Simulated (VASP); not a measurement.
Crystal: CsH.

```xyz
2
Lattice="0.0000 3.1913 3.1913 3.1913 0.0000 3.1913 3.1913 3.1913 0.0000" Properties=species:S:1:pos:R:3 pbc="T T T"
Cs    0.0000    0.0000    0.0000
H     3.1913    3.1913    3.1913
```

The cell comes from a database or a generator and needn't be the stable form of this composition.

Base run:

```yaml
Program: VASP 6.6.1
Functional: LDA
Potentials_or_basis: VASP PAW LDA potentials, release 64 (Cs_sv, H)
Cutoff: 520 eV
k_mesh: 7 × 7 × 7
Occupations: fermi-dirac, width 0.02 eV
Spin: no spin polarisation
```

Its results: band gap on the k mesh 2.22 eV, direct; pressure -1.3 GPa.

**Question.** The run is repeated on the same cell with these changes: functional from LDA to PBEsol; potentials or basis from VASP PAW LDA potentials, release 64 (Cs_sv, H) to VASP PAW PBE potentials, release 64 (Cs_sv, H). What comes out?

**Answer.** Band gap on the k mesh 2.40 eV, direct; pressure -0.5 GPa.

Caveats: spin-orbit coupling is left out, which moves the levels of the heavy elements; an odd mesh through Γ misses points on the zone boundary, where band edges often lie; the PAW data sets were made with another functional, which shifts forces and pressure a little (some runs).

Of two timed runs behind this (inputs of 2 atoms), the shorter needed 14 s of wall time and the longer 15 s, on one MPI rank of Intel Xeon Platinum 8488C (Sapphire Rapids). Launch command: `mpirun -np 1 vasp_std > vasp.out`. The hosts were shared with other jobs.
